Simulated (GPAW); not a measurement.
# AlPt (Pm-3m) in GPAW: single point with PBE

Aim: the single point of AlPt with PBE.

All numbers are computed with GPAW 26.7.0; they aren't measurements. Logs are shortened: lines on timing, memory, paths and dates and some standing lists are left out, and cuts for length are marked. The log counts tension as positive stress, the text compression.

### 1 The crystal as given

It takes space group Pm-3m (No. 221, cubic). Conventional cell: a = 3.092 Å, b = 3.092 Å, c = 3.092 Å, α = 90.00°, β = 90.00°, γ = 90.00°. Around Pt (site symmetry m-3m) lie 8 Al at 2.68 Å. Al (site symmetry m-3m) is surrounded by 8 Pt at 2.68 Å.

Measurements of this composition are mostly on another form, of space group No. 198.

### 2 Single point, PBE

Contents of run.py:

```python
from ase import Atoms
from ase.dft.bandgap import bandgap
from ase.io import write
from ase.units import GPa
from gpaw import GPAW, PW

atoms = Atoms(['Pt', 'Al'],
              cell=[[3.091546, 0.0, 0.0],
                    [0.0, 3.091546, 0.0],
                    [0.0, 0.0, 3.091546]],
              scaled_positions=[[0.5, 0.5, 0.5],
                                [0.0, 0.0, 0.0]],
              pbc=True)

calc = GPAW(mode=PW(450),
            xc='PBE',
            kpts={'size': (7, 7, 7), 'gamma': True},
            occupations={'name': 'fermi-dirac', 'width': 0.05},
            nbands=20,
            maxiter=120,
            txt='gpaw.txt')
atoms.calc = calc
energy = atoms.get_potential_energy()
forces = atoms.get_forces()
stress = atoms.get_stress()
calc.write('gs.gpw')
write('result.traj', atoms)
print(f'Energy: {energy:.6f} eV')
print('Forces (eV/A):')
print(forces.round(4))
print('Stress (GPa):', (stress / GPa).round(3))
print('Fermi level:', round(calc.get_fermi_level(), 4), 'eV')
print(f'Gap: {bandgap(calc)[0]:.4f} eV, direct: {bandgap(calc, direct=True)[0]:.4f} eV')
```

Potentials or basis: GPAW PAW data sets (gpaw-data 1.2.1), pw.

Launch:

```bash
$ OMP_NUM_THREADS=1 python run.py
```

gpaw.txt:

```text
__  _  _
 | _ |_)|_||  |
 |__||  | ||/\| - 26.7.0

Input parameters:
  mode=PW(ecut=450.00000000000006),
  kpts=MonkhorstPack(size=(7, 7, 7), gamma=True),
  maxiter=120,
  nbands=20,
  occupations=Occupations(name='fermi-dirac', width=0.05),
  xc=XC(name='PBE')

Diagonalizing LCAO Hamiltonian
Converting LCAO to pw mode
   .-------.
  /|       |
 * |       |
 | |  Pt   |
 | .-------.
 |/       /
 Al------*

Atoms  # Å, Bohr magnetons
|   | symbol |        x |        y |        z |    initial magnetic moments |
|---|--------|----------|----------|----------|-----------------------------|
| 0 |     Pt | 1.545773 | 1.545773 | 1.545773 | ( 0.0000,  0.0000,  0.0000) |
| 1 |     Al | 0.000000 | 0.000000 | 0.000000 | ( 0.0000,  0.0000,  0.0000) |

Unit cell  # Å
| periodic |        x |        y |        z |  lengths |    angles |
|----------|----------|----------|----------|----------|-----------|
|      yes | 3.091546 | 0.000000 | 0.000000 | 3.091546 | 90.000000 |
|      yes | 0.000000 | 3.091546 | 0.000000 | 3.091546 | 90.000000 |
|      yes | 0.000000 | 0.000000 | 3.091546 | 3.091546 | 90.000000 |

Number of symmetries: 48
Symmetry operations  # r_c * U_cc + t_c -> r_c
|    | kind |            matrix            |
|----|------|------------------------------|
|  0 |  E   |  1, 0, 0,  0, 1, 0,  0, 0, 1 |
|  1 |  σ   |  1, 0, 0,  0, 1, 0,  0, 0,-1 |
|  2 |  σ   |  1, 0, 0,  0, 0, 1,  0, 1, 0 |
|  3 |  C4  |  1, 0, 0,  0, 0, 1,  0,-1, 0 |
|  4 |  C4  |  1, 0, 0,  0, 0,-1,  0, 1, 0 |
|  5 |  σ   |  1, 0, 0,  0, 0,-1,  0,-1, 0 |
|  6 |  σ   |  1, 0, 0,  0,-1, 0,  0, 0, 1 |
|  7 |  C2  |  1, 0, 0,  0,-1, 0,  0, 0,-1 |
|  8 |  σ   |  0, 1, 0,  1, 0, 0,  0, 0, 1 |
|  9 |  C2  |  0, 1, 0,  1, 0, 0,  0, 0,-1 |
| 10 |  C3  |  0, 1, 0,  0, 0, 1,  1, 0, 0 |
| 11 |  S6  |  0, 1, 0,  0, 0, 1, -1, 0, 0 |
| 12 |  S6  |  0, 1, 0,  0, 0,-1,  1, 0, 0 |
| 13 |  C3  |  0, 1, 0,  0, 0,-1, -1, 0, 0 |
| 14 |  C4  |  0, 1, 0, -1, 0, 0,  0, 0, 1 |
| 15 |  S4  |  0, 1, 0, -1, 0, 0,  0, 0,-1 |
| 16 |  C3  |  0, 0, 1,  1, 0, 0,  0, 1, 0 |
| 17 |  S6  |  0, 0, 1,  1, 0, 0,  0,-1, 0 |
| 18 |  σ   |  0, 0, 1,  0, 1, 0,  1, 0, 0 |
| 19 |  C4  |  0, 0, 1,  0, 1, 0, -1, 0, 0 |
| 20 |  C2  |  0, 0, 1,  0,-1, 0,  1, 0, 0 |
| 21 |  S4  |  0, 0, 1,  0,-1, 0, -1, 0, 0 |
| 22 |  S6  |  0, 0, 1, -1, 0, 0,  0, 1, 0 |
| 23 |  C3  |  0, 0, 1, -1, 0, 0,  0,-1, 0 |
| 24 |  S6  |  0, 0,-1,  1, 0, 0,  0, 1, 0 |
| 25 |  C3  |  0, 0,-1,  1, 0, 0,  0,-1, 0 |
| 26 |  C4  |  0, 0,-1,  0, 1, 0,  1, 0, 0 |
| 27 |  σ   |  0, 0,-1,  0, 1, 0, -1, 0, 0 |
| 28 |  S4  |  0, 0,-1,  0,-1, 0,  1, 0, 0 |
| 29 |  C2  |  0, 0,-1,  0,-1, 0, -1, 0, 0 |
| 30 |  C3  |  0, 0,-1, -1, 0, 0,  0, 1, 0 |
| 31 |  S6  |  0, 0,-1, -1, 0, 0,  0,-1, 0 |
| 32 |  C4  |  0,-1, 0,  1, 0, 0,  0, 0, 1 |
| 33 |  S4  |  0,-1, 0,  1, 0, 0,  0, 0,-1 |
| 34 |  S6  |  0,-1, 0,  0, 0, 1,  1, 0, 0 |
| 35 |  C3  |  0,-1, 0,  0, 0, 1, -1, 0, 0 |
| 36 |  C3  |  0,-1, 0,  0, 0,-1,  1, 0, 0 |
| 37 |  S6  |  0,-1, 0,  0, 0,-1, -1, 0, 0 |
| 38 |  σ   |  0,-1, 0, -1, 0, 0,  0, 0, 1 |
| 39 |  C2  |  0,-1, 0, -1, 0, 0,  0, 0,-1 |
| 40 |  σ   | -1, 0, 0,  0, 1, 0,  0, 0, 1 |
| 41 |  C2  | -1, 0, 0,  0, 1, 0,  0, 0,-1 |
| 42 |  C2  | -1, 0, 0,  0, 0, 1,  0, 1, 0 |
| 43 |  S4  | -1, 0, 0,  0, 0, 1,  0,-1, 0 |
| 44 |  S4  | -1, 0, 0,  0, 0,-1,  0, 1, 0 |
| 45 |  C2  | -1, 0, 0,  0, 0,-1,  0,-1, 0 |
| 46 |  C2  | -1, 0, 0,  0,-1, 0,  0, 0, 1 |
| 47 |  i   | -1, 0, 0,  0,-1, 0,  0, 0,-1 |

BZ-sampling:
  Number of BZ points: 343
  Number of IBZ points: 20

  Monkhorst-Pack size: [7, 7, 7]
  Monkhorst-Pack shift: [0, 0, 0]

K-points  # in reciprocal-cell coordinates
|     |                                coordinates |     weight |
|-----|--------------------------------------------|------------|
|   0 | (  0.00000000,   0.00000000,   0.00000000) | 0.00291545 |
|   1 | (  0.14285714,   0.00000000,   0.00000000) | 0.01749271 |
|   2 | (  0.14285714,   0.14285714,   0.00000000) | 0.03498542 |
|   3 | (  0.14285714,   0.14285714,   0.14285714) | 0.02332362 |
|   4 | (  0.28571429,   0.00000000,   0.00000000) | 0.01749271 |
|   5 | (  0.28571429,   0.14285714,   0.00000000) | 0.06997085 |
|   6 | (  0.28571429,   0.14285714,   0.14285714) | 0.06997085 |
|   7 | (  0.28571429,   0.28571429,   0.00000000) | 0.03498542 |
|   8 | (  0.28571429,   0.28571429,   0.14285714) | 0.06997085 |
|   9 | (  0.28571429,   0.28571429,   0.28571429) | 0.02332362 |
| ... |                                            |            |
|  19 | (  0.42857143,   0.42857143,   0.42857143) | 0.02332362 |

Plane wave coefficients: 659
Cutoff: 450.00000000000006 eV

Spin-components: 1 (collinear spins)
Bands:           20
Projectors:      11
Spin-degeneracy: 2
Datatype:        complex128

Parallelization:
  kpt:    1
  domain: 1
  band:   1

Density:
  Valence electrons: 19.0
  Components: 1
  Grid points: [16 16 16]
  Charge: 0.0  # |e|

Potential:
  Grid points: [16 16 16]

species:
  Pt:
    name:    Platinum
    Z:       78.0
    valence: 16
    core:    62
    charge:  0.0  # [|e|]
    compensation charges:
      type: gauss
      rc: 0.41  # [Å]
      lmax: 2
    cutoffs:
      filter: 2.26  # [Å]
      core: 2.26  # [Å]
    projectors
    | kind |    occ | energy [eV] | rcut [Å] |
    |------|--------|-------------|----------|
    |   6s |  1.000 |      -5.628 |    1.307 |
    |   5p |  6.000 |     -56.051 |    1.371 |
    |   6p |  0.000 |      -0.845 |    1.371 |
    |   5d |  9.000 |      -6.153 |    1.307 |
    |    s |        |      21.583 |    1.307 |
    |    d |        |      21.058 |    1.307 |

    Using partial waves for Pt as LCAO basis

  Al:
    name:    Aluminium
    Z:       13.0
    valence: 3
    core:    10
    charge:  0.0  # [|e|]
    compensation charges:
      type: gauss
      rc: 0.34  # [Å]
      lmax: 2
    cutoffs:
      filter: 1.91  # [Å]
      core: 2.36  # [Å]
    projectors
    | kind |    occ | energy [eV] | rcut [Å] |
    |------|--------|-------------|----------|
    |   3s |  2.000 |      -7.753 |    1.085 |
    |   3p |  1.000 |      -2.712 |    1.085 |
    |    s |        |      19.459 |    1.085 |
    |    p |        |      24.499 |    1.085 |
    |    d |        |       0.000 |    1.085 |

    Using partial waves for Al as LCAO basis

Reference energy: -506978.786032  # eV

eigensolver:
  PPCG
  Converge bands: occupied
  niter=2

density mixing:
  MSR1-Mixer
  Pratt-step length: 0.05
  Maximum mixing coefficient: 0.75
  Old densities: 10
  SVD Regularization: 0.005
  Good broyden scale: 1.0
  Trust region scale: 1.0
  Backstep threshold: 4.0
  History deletion threshold: 6.0
  Fourier metric: weight=20.0, sigma=0.015

occupation numbers:
  Fermi-Dirac:
    width: 0.0500  # eV

poisson solver:
  ecut: 3600.0000000000005  # eV

xc functional:
  name: PBE with 2 nearest neighbor stencil

convergence criteria:
- Maximum [total energy] change in last 3 cyles: 0.0005 eV / valence electron
- Maximum integral of absolute [dens]ity change: 0.0001 electrons / valence electron
- Maximum integral of absolute [eigenst]ate change: 4e-08 eV^2 / valence electron
maximum number of iterations: 120

SCF iterations
|iter     | |      energy | eigst |  dens |
|---------|-|-------------|-------|-------|
|iter:   1| |  -12.619734 | +0.31 |       |
|iter:   2| |  -12.443311 | -2.57 | -1.07 |
|iter:   3| |  -12.008247 | -1.95 | -1.13 |
|iter:   4| |  -11.995483 | -3.14 | -1.74 |
|iter:   5| |  -11.994053 | -3.29 | -2.02 |
|iter:   6| |  -11.994448c| -4.45 | -2.77 |
|iter:   7| |  -11.994495c| -5.36 | -3.37 |
|iter:   8| |  -11.994496c| -7.29 | -4.06c|
|iter:   9| |  -11.994496c| -7.56c| -4.38c|

Converged in 9 steps
Energy contributions relative to reference atoms: (reference = -506978.786032)

Energy contributions:
  Kinetic:          -2.428683
  Coulomb:           2.134740
  Zero:             -0.504359
  External:          0.000000
  Xc:              -11.194338
  Entropy:          -0.003711
  Spinorbit:         0.000000
  ----------------------------
  Free energy:     -11.996352
  Extrapolated:    -11.994496

dipole moment: (-5.276872, -5.276872, -5.276872)  # |e|*Ang

Fermi level: 10.921
Eigenvalues  # (at kpt = [0.000, 0.000, 0.000])
| band index |      eig [eV] | occ [0-2] |
|------------|---------------|-----------|
|          0 |       -42.432 |     2.000 |
|          1 |       -42.432 |     2.000 |
|          2 |       -42.432 |     2.000 |
|          3 |        -0.762 |     2.000 |
|          4 |         5.179 |     2.000 |
|          5 |         5.179 |     2.000 |
[... 9 lines left out ...]
|         15 |        28.862 |     0.000 |
|         16 |        28.862 |     0.000 |
|        ... |               |           |
|         19 |        29.951 |     0.000 |

No gap
No difference between direct/indirect transitions

Forces  # eV/Ang
|        x |        y |       z |
|----------|----------|---------|
| -0.00000 | -0.00000 | 0.00000 |  # Pt   0
|  0.00000 |  0.00000 | 0.00000 |  # Al   1

Stress tensor  # eV/Ang^3
|        x |        y |        z |
|----------|----------|----------|
| 0.001864 | 0.000000 | 0.000000 |
| 0.000000 | 0.001864 | 0.000000 |
| 0.000000 | 0.000000 | 0.001864 |

# Writing to gs.gpw (mode='')
```

stdout:

```text
Energy: -11.994496 eV
Forces (eV/A):
[[-0. -0.  0.]
 [ 0.  0.  0.]]
Stress (GPa): [0.299 0.299 0.299 0.    0.    0.   ]
Fermi level: 10.9208 eV
Gap: 0.0000 eV, direct: 0.0000 eV
```

Run time: 5.8 s. Hardware: 1 thread of Arm Neoverse V1, shared host; peak memory 0.13 GiB.

Results:

| Item | Value |
| --- | --- |
| Free energy | -11.9964 eV |
| Pressure | -0.3 GPa |
| Band gap on the k mesh | none (metal or under the smearing width) |

Caveat: the cutoff is short for stress and forces, so pressures can be off by a GPa or more. The run has no spin-orbit coupling, so splittings on Pt are missing.
